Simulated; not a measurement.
ScAl: convergence with smearing width

The system is ScAl.

```
Sc Al
1.0
     3.37035    0.00000    0.00000
     0.00000    3.37035    0.00000
     0.00000    0.00000    3.37035
Sc Al
1 1
Direct
  0.51060 0.50626 0.49755
  0.02527 0.99959 0.98962
```

The cell comes from a database or a generator and needn't be the stable form of this composition.

The cell isn't the ideal one: atoms moved at random, drawn with an rms of 0.05 Å.

```yaml
Program: an electronic-structure code
Task: convergence study
Functional: PBE
Potentials_or_basis: JTH PAW
Cutoff: "1350 eV (not typed: the program's choice for these potentials)"
k_mesh: 6 × 6 × 6
Occupations: fermi-dirac, width 0.3 eV
Spin: no spin polarisation
```

These are the settings of the first run; the series varies smearing width, with any setting tied to it.

Hardware: 2 threads of Arm Neoverse V2 (shared host).

The values tried are 0.3 eV, 0.2 eV, 0.15 eV, 0.1 eV, 0.05 eV, 0.025 eV, 0.01 eV, 0.005 eV, loosest first. From which on does the energy stay within 1 meV/atom of the tightest run that finished?

From 0.05 eV on.

| smearing width | energy less the tightest run, at zero smearing (meV/atom) | pressure (GPa) | largest force (eV/Å) | SCF cycles | CPU time (s) | peak memory (GiB) |
| --- | --- | --- | --- | --- | --- | --- |
| 0.3 eV | 13.69 | 1.80 | 0.304 | 6 | 24 | 0.66 |
| 0.2 eV | 4.63 | 1.13 | 0.303 | 7 | 22 | 0.64 |
| 0.15 eV | 0.84 | 0.90 | 0.302 | 7 | 21 | 0.63 |
| 0.1 eV | -1.26 | 0.77 | 0.301 | 7 | 21 | 0.63 |
| 0.05 eV | -0.82 | 0.71 | 0.301 | 7 | 21 | 0.62 |
| 0.025 eV | -0.26 | 0.67 | 0.299 | 7 | 20 | 0.63 |
| 0.01 eV | -0.08 | 0.65 | 0.298 | 7 | 20 | 0.63 |
| 0.005 eV | 0.00 | 0.65 | 0.298 | 7 | 20 | 0.63 |

Against the tightest run, the pressure stays within 0.1 GPa from 0.05 eV on; the largest force stays within 0.005 eV/Å from 0.2 eV on. Narrower smearing needs a denser k mesh, so at a fixed mesh the narrowest width isn't the most accurate. The tightest run that finished is the yardstick and may itself not be fully converged.
